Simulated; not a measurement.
# SiGe: relaxation

Aim: relax SiGe.

Method: DFT r2SCAN, scalar-relativistic, plane waves, PAW.

### Step 1. The structure to begin with

The structure is cubic, space group F-43m (No. 216). The conventional cell has a = 5.543 Å, b = 5.543 Å, c = 5.543 Å, α = 90.00°, β = 90.00°, γ = 90.00°. Si (site symmetry -43m) has 4 Ge at 2.40 Å as nearest neighbours. Ge (site symmetry -43m) has 4 Si at 2.40 Å as nearest neighbours.

Structure file:

```cif
data_structure
_symmetry_space_group_name_H-M 'F-43m'
_symmetry_Int_Tables_number 216
_cell_length_a 5.5429
_cell_length_b 5.5429
_cell_length_c 5.5429
_cell_angle_alpha 90.000
_cell_angle_beta 90.000
_cell_angle_gamma 90.000
_cell_volume 170.30
loop_
_atom_site_label
_atom_site_type_symbol
_atom_site_symmetry_multiplicity
_atom_site_Wyckoff_symbol
_atom_site_fract_x
_atom_site_fract_y
_atom_site_fract_z
_atom_site_occupancy
Si1 Si 4 a 0.00000 0.00000 0.00000 1
Ge1 Ge 4 c 0.25000 0.25000 0.25000 1
```

The structure comes from the Materials Project (structure only). Such an entry need not be the stable form.

### Step 2. A first look on a coarse mesh

File input.yaml:

```yaml
crystal:
  lattice:
    - [0.0, 2.77146216, 2.77146216]
    - [2.77146216, 0.0, 2.77146216]
    - [2.77146216, 2.77146216, 0.0]
  atoms:
    - { symbol: Si, position: [0.0, 0.0, 0.0] }
    - { symbol: Ge, position: [0.75, 0.75, 0.75] }
basis:
  ecutwfc: 500
kpoints:
  mp_grid: { grid: [6, 6, 6] }
hamiltonian:
  xc: r2scan
scf:
  occupations: { method: gaussian, width: 0.1 }
output:
  forces: true
  stress: true
  eigenvalues: true
```

Command:

```
$ dft run input.yaml --threads 4 --pin off --max-ram 12288MiB --backend cpu --events-out ev --progress --plain --runs-dir out
```

The log of the run, cut to the lines that bear on the results:

```text
Warning: RAYON_NUM_THREADS=4 ignored (pool sized by the plan → 4); use --threads N
[...]
Pseudopotentials: kind: paw
Pseudopotential: Si, paw, valence charge 4, recommended cutoff 500 eV (meta_gga), Si.paw
Pseudopotential: Ge, paw, valence charge 14, recommended cutoff 500 eV (meta_gga), Ge.paw
Functional definition: r2SCAN
[...]
Crystal: 2 atoms, lattice volume = 42.575 Å³
Basis set: ecut = 500 eV, 1067 PW (Γ), exchange–correlation on 120×120×120 points (64 copies of the dense FFT grid, shifted against one another)
Bands: 13, of which v1, the nominal top of the filled ones, is band 9 counted from 1 (8 counted from 0)
Symmetry: 24 space group operations
Space group: F-43m (ITA 216), of the structure as read, at distance tolerance 3.5e-5 Å
k-points: 16 of 216 (time reversal used)
[...]
SCF iter   1: F=—  HF=-4941.909563 eV  |F-HF|=—  |Δ(HF+E_count)|=         —  Δρ=5.61e-3  dr2=1.22e-2  dr2_τ=8.07e-3  ethr=1.77e-3  ⟨swp⟩=5.3  Hψ=1270  notcnv=0
[...]
SCF iter   6: F=-4941.919070 eV  HF=-4941.919070 eV  |F-HF|=1.03e-8  |Δ(HF+E_count)|=   3.05e-8  Δρ=3.76e-6  dr2=4.16e-9  dr2_τ=1.15e-10  ethr=4.68e-10  ⟨swp⟩=2.3  Hψ=805  notcnv=0
[...]
SCF converged after 6 iterations
Free energy (F): -4941.919070 eV
[...]
E sigma→0 (E₀):  -4941.919070 eV
Fermi energy:    7.777760 eV
[...]
--- Forces (eV/Å), atoms counted from 1 ---
  atom   1  Si    -0.00000000     0.00000000     0.00000000
  atom   2  Ge     0.00000000    -0.00000000     0.00000000
[...]
--- Stress (GPa, compression-positive) ---
        0.099242       0.000000      -0.000000
        0.000000       0.099242       0.000000
       -0.000000       0.000000       0.099242
  P = ⅓ Tr σ = 0.0992 GPa (0.992 kbar)
--- Band table (eV; the first three rows and the last of 16) ---
  k-point 0: bands = ["-17.5548", "-17.5548", "-17.5548", "-17.5210", "-17.5210", "-5.5918", "7.3627", "7.3627", "7.3627", "9.5283", "10.0834", "10.0834", "10.0834"]
[...]
```

It took 0.78 s on 4 threads of Arm Neoverse V2, shared host; peak memory 0.41 GiB.

The probe gives pressure 0.1 GPa, largest force 0.00 eV/Å, gap on this mesh 0.83 eV. The gap decides the next run's mesh: 8×8×8 points and a smearing of 0.02 eV.

### Step 3. The relaxation

Changes to input.yaml since step 2:

```diff
@@ -11,3 +11,3 @@
 kpoints:
-  mp_grid: { grid: [6, 6, 6] }
+  mp_grid: { grid: [8, 8, 8] }
 hamiltonian:
@@ -15,3 +15,3 @@
 scf:
-  occupations: { method: gaussian, width: 0.1 }
+  occupations: { method: gaussian, width: 0.02 }
 output:
@@ -20 +20,6 @@
   eigenvalues: true
+relax:
+  adjacent_minimum: "off"
+  f_tol: 0.005
+  max_steps: 80
+  cell: { stress_tol: 0.05 }
```

Command:

```
$ dft run input.yaml --threads 4 --pin off --max-ram 12288MiB --backend cpu --events-out ev --progress --plain --runs-dir out
```

The log of the run, cut to the lines that bear on the results:

```text
Warning: RAYON_NUM_THREADS=4 ignored (pool sized by the plan → 4); use --threads N
[...]
[... 4 set-up lines as earlier in the session ...]
[...]
Crystal: 2 atoms, lattice volume = 42.575 Å³
Basis set: ecut = 500 eV, 1067 PW (Γ), exchange–correlation on 120×120×120 points (64 copies of the dense FFT grid, shifted against one another)
Bands: 13, of which v1, the nominal top of the filled ones, is band 9 counted from 1 (8 counted from 0)
[... 2 set-up lines as earlier in the session ...]
k-points: 29 of 512 (time reversal used)
[...]
        0.016951      -0.000000      -0.000000
       -0.000000       0.016951       0.000000
       -0.000000       0.000000       0.016951
  P = ⅓ Tr σ = 0.0170 GPa (0.170 kbar)
--- Band table (eV; the first three rows and the last of 29) ---
  k-point 0: bands = ["-17.5739", "-17.5739", "-17.5739", "-17.5401", "-17.5401", "-5.6015", "7.3462", "7.3462", "7.3462", "9.5002", "10.0679", "10.0679", "10.0679"]
[...]
--- Relaxed structure (2 steps of the walk, 2 accepted, 1 SCFs on fresh bases) ---
  F+E_penalty+E_count = -4941.94132628 eV   max|allowed force component| = 3.816e-17 eV/Å   (the final SCF, on the basis selected at the relaxed cell)
  cell:  # Å, volume = 42.6150 Å³
    - [-1.7324264911845005e-33, 2.7723256562598313, 2.7723256562598313]
    - [2.7723256562598313, 4.8406034312508096e-33, 2.7723256562598313]
    - [2.7723256562598313, 2.7723256562598313, 4.0253439059875155e-33]
  atoms:
    - { symbol: Si, position: [7.875700542268515e-34, -6.601690160430961e-34, -8.223157919133303e-34] }
    - { symbol: Ge, position: [0.7499999999999999, 0.7499999999999999, 0.7499999999999999] }
```

It took 3 s on 4 threads of Arm Neoverse V2, shared host; peak memory 0.45 GiB.

The steps of the relaxation:

| step | energy from step 1 (eV/cell) | largest force component (eV/Å) | pressure (GPa) | volume (Å³) |
| --- | --- | --- | --- | --- |
| 1 | 0.0000 | 0.0000 | 0.10 | 42.58 |
| 2 | 0.0000 | 0.0000 | 0.02 | 42.62 |
| 3 | 0.0000 | 0.0000 | 0.02 | 42.62 |

Step 1 is the start. Step 3 repeats the geometry before it on a plane-wave basis chosen anew for that cell, so its energy is not comparable with the rows above.

Lengths and angles in the start's conventional setting:

|  | before | after | change |
| --- | --- | --- | --- |
| a (Å) | 5.543 | 5.545 | 0.0 % |
| b (Å) | 5.543 | 5.545 | 0.0 % |
| c (Å) | 5.543 | 5.545 | 0.0 % |
| volume (Å³/atom) | 21.29 | 21.31 | +0.1 % |
| shortest distance (Å) | 2.400 | 2.401 | 0.0 % |
| space group (0.01 Å) | F-43m | F-43m | same |

The run keeps the 24 symmetry operations of the start, so it could not have lowered the symmetry.

### Step 4. Results

```
                                                               quantity                                                                      value
                                            relaxed cell (conventional)  a = 5.545 Å, b = 5.545 Å, c = 5.545 Å, α = 90.00°, β = 90.00°, γ = 90.00°
                                                   space group (0.01 Å)                                                            F-43m (No. 216)
                                                                 volume                                                              21.31 Å³/atom
formation energy (elements from runs with the same settings, not shown)                                                              +0.01 eV/atom
                                                        gap on the mesh                                                                    0.81 eV
```

In words: The volume hardly moved (+0.1 %).
